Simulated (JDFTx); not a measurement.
The system is BaO.

```
CELL_PARAMETERS angstrom
0.00000 2.75000 2.75000
2.75000 0.00000 2.75000
2.75000 2.75000 0.00000
ATOMIC_POSITIONS crystal
Ba 0.00000 0.00000 0.00000
O 0.50000 0.50000 0.50000
```

A run of JDFTx 1.7.0 (patched build) on this cell left the log below. Logs are shortened: lines on timing, memory, paths and dates and some standing lists are left out, and cuts for length are marked.

```text
*************** JDFTx 1.7.0 (patched build) ***************

Input parsed successfully to the following command list (including defaults):
[... the input with its defaults ...]

---------- Setting up symmetries ----------

Found 48 point-group symmetries of the bravais lattice
Found 48 space-group symmetries with basis
Applied RMS atom displacement 2.54342e-16 bohrs to make symmetries exact.

---------- Initializing the Grid ----------
R =
[            0      5.19675      5.19675  ]
[      5.19675            0      5.19675  ]
[      5.19675      5.19675            0  ]
unit cell volume = 280.689
G =
[  -0.604531   0.604531   0.604531  ]
[   0.604531  -0.604531   0.604531  ]
[   0.604531   0.604531  -0.604531  ]
Minimum fftbox size, Smin = [  64  64  64  ]
Chosen fftbox size, S = [  64  64  64  ]

---------- Initializing tighter grid for wavefunction operations ----------
R =
[            0      5.19675      5.19675  ]
[      5.19675            0      5.19675  ]
[      5.19675      5.19675            0  ]
unit cell volume = 280.689
G =
[  -0.604531   0.604531   0.604531  ]
[   0.604531  -0.604531   0.604531  ]
[   0.604531   0.604531  -0.604531  ]
Minimum fftbox size, Smin = [  44  44  44  ]
Chosen fftbox size, S = [  48  48  48  ]

---------- Exchange Correlation functional ----------
Initalized GLLB-sc GGA exchange potential.
Initalized PBEsol GGA correlation.

---------- Setting up pseudopotentials ----------
Width of ionic core gaussian charges (only for fluid interactions / plotting) set to 0

Reading pseudopotential file 'pseudo/Ba.upf':
  'Ba' pseudopotential, 'PBE' functional
  Generated using ONCVPSP code by D. R. Hamann
[... 54 lines left out ...]

-------- Electronic minimization -----------
Will mix electronic density at each iteration.
Turning off total energy convergence threshold for potential-only functionals.
SCF: Cycle:  0   Etot~: -40.888009076105043   dEtot~: +5.818e-03   |Residual|: 1.497e-01   |deigs|: 2.089e-01
SCF: Cycle:  1   Etot~: -41.043493880760231   dEtot~: -1.555e-01   |Residual|: 1.237e-01   |deigs|: 5.841e-02
SCF: Cycle:  2   Etot~: -40.987715370385345   dEtot~: +5.578e-02   |Residual|: 3.249e-02   |deigs|: 2.775e-02
SCF: Cycle:  3   Etot~: -41.028512598631934   dEtot~: -4.080e-02   |Residual|: 4.876e-02   |deigs|: 1.723e-02
SCF: Cycle:  4   Etot~: -41.008869516469602   dEtot~: +1.964e-02   |Residual|: 4.850e-03   |deigs|: 9.377e-03
SCF: Cycle:  5   Etot~: -41.013168484154619   dEtot~: -4.299e-03   |Residual|: 7.211e-03   |deigs|: 4.758e-03
SCF: Cycle:  6   Etot~: -41.010908778158552   dEtot~: +2.260e-03   |Residual|: 3.083e-03   |deigs|: 1.244e-03
SCF: Cycle:  7   Etot~: -41.009376182969511   dEtot~: +1.533e-03   |Residual|: 7.687e-04   |deigs|: 1.142e-03
SCF: Cycle:  8   Etot~: -41.010655143074956   dEtot~: -1.279e-03   |Residual|: 1.794e-03   |deigs|: 6.183e-04
SCF: Cycle:  9   Etot~: -41.009838472558066   dEtot~: +8.167e-04   |Residual|: 3.321e-04   |deigs|: 3.710e-04
[... 33 lines left out ...]
SCF: Cycle: 43   Etot~: -41.009804892933019   dEtot~: -1.818e-07   |Residual|: 3.628e-05   |deigs|: 1.117e-05
SCF: Cycle: 44   Etot~: -41.009810555871397   dEtot~: -5.663e-06   |Residual|: 2.106e-05   |deigs|: 1.014e-05
SCF: Cycle: 45   Etot~: -41.009817303284201   dEtot~: -6.747e-06   |Residual|: 1.125e-05   |deigs|: 1.088e-05
SCF: Cycle: 46   Etot~: -41.009829087046100   dEtot~: -1.178e-05   |Residual|: 4.231e-05   |deigs|: 1.196e-05
SCF: Cycle: 47   Etot~: -41.009818505261293   dEtot~: +1.058e-05   |Residual|: 1.657e-05   |deigs|: 1.048e-05
SCF: Cycle: 48   Etot~: -41.009828796062550   dEtot~: -1.029e-05   |Residual|: 3.101e-05   |deigs|: 1.149e-05
SCF: Cycle: 49   Etot~: -41.009816861303293   dEtot~: +1.193e-05   |Residual|: 6.575e-06   |deigs|: 1.077e-05
SCF: Cycle: 50   Etot~: -41.009822255926821   dEtot~: -5.395e-06   |Residual|: 1.041e-05   |deigs|: 1.001e-05
SCF: Cycle: 51   Etot~: -41.009819703369402   dEtot~: +2.553e-06   |Residual|: 6.058e-06   |deigs|: 8.792e-06
SCF: Cycle: 52   Etot~: -41.009818805949422   dEtot~: +8.974e-07   |Residual|: 2.878e-06   |deigs|: 9.040e-06
SCF: Converged (|Residual|<1.000000e-05 for 2 iters).

Setting wave functions to eigenvectors of Hamiltonian
Converging empty states (this may take a while):
EmptyStates: None of the convergence criteria satisfied.
|deigs|: 5.432e-04

# Ionic positions in cartesian coordinates:
ion Ba  -0.000000000000000   0.000000000000000   0.000000000000000 1
ion O   5.196746842700000   5.196746842700000   5.196746842700000 1

# Forces in Cartesian coordinates:
force Ba  -0.000000000000000   0.000000000000000   0.000000000000000 1
force O   0.000000000000000  -0.000000000000000  -0.000000000000000 1

# Energy components:
   Eewald =      -36.2875665821959856
       EH =        7.6859126557034356
     Eloc =      -24.0278314185807176
      Enl =        0.8164070887931797
      Exc =       -7.3344596045152368
       KE =       18.1377190548458991
-------------------------------------
     Etot =      -41.0098188059494220

IonicMinimize: Iter:   0  Etot: -41.009818805949422  |grad|_K:  6.220e-41
IonicMinimize: Converged (|grad|_K<1.000000e-04).

#--- Lowdin population analysis ---
# oxidation-state Ba +1.779
# oxidation-state O -1.546

Dumping 'run.eigStats' ...
	eMin: -0.606719 at state 0 ( [ +0.000000 +0.000000 +0.000000 ] spin 0 )
	HOMO: +0.267837 at state 20 ( [ +0.000000 +0.500000 +0.500000 ] spin 0 )
	mu  : +0.300000
	LUMO: +0.387641 at state 20 ( [ +0.000000 +0.500000 +0.500000 ] spin 0 )
	eMax: +0.710793 at state 28 ( [ +0.250000 +0.500000 -0.250000 ] spin 0 )
	HOMO-LUMO gap: +0.119803
	Optical gap  : +0.119803 at state 20 ( [ +0.000000 +0.500000 +0.500000 ] spin 0 )
WARNING: the last solve of the electrons (or of bands or displaced states from it) ended unconverged.
Done!
[note: without smearing the FillingsUpdate lines are those of the first guess, not of the final state]
[note: the Lowdin charges miss the electrons that lie outside the files' atomic orbitals]
[note: this functional has no energy, so the totals, forces and stress in the log carry no meaning]
```

Task: Write the input and the command behind it.

Result: Single point with GLLB-SC, no spin polarisation. The files as run (others can give the same):

BaO.in
```
lattice \
    0.0000000000     5.1967468427     5.1967468427 \
    5.1967468427     0.0000000000     5.1967468427 \
    5.1967468427     5.1967468427     0.0000000000
coords-type Cartesian
ion Ba     0.0000000000     0.0000000000     0.0000000000 1
ion O      5.1967468427     5.1967468427     5.1967468427 1

ion-species pseudo/Ba.upf
ion-species pseudo/O.upf
elec-cutoff 42 336
elec-ex-corr orb-GLLBsc
kpoint-folding 8 8 8
elec-n-bands 14
electronic-SCF nIterations 100 energyDiffThreshold 1e-09 residualThreshold 1e-05
electronic-minimize nIterations 30 energyDiffThreshold 1e-7
converge-empty-states yes
forces-output-coords Cartesian

dump-name run.$VAR
dump End Ecomponents EigStats BandEigs Kpoints Forces ElecDensity Dtot KEdensity
```

Potentials or basis: PseudoDojo-SR-PBE-0.5-standard.
Command:
```console
$ jdftx -c 1 -i BaO.in -o BaO.out
```

Caveat: the gap lacks the derivative discontinuity; the empty levels aren't tightly converged; a model potential gives levels but no total energy; spin-orbit coupling is left out, which moves the levels of the heavy elements.

The GLLB-SC single point behind this (2 atoms in its input) took 2.8 min (wall time) on one thread of Intel Xeon 6975P-C (Granite Rapids). The host was shared with other jobs, which can slow a run.
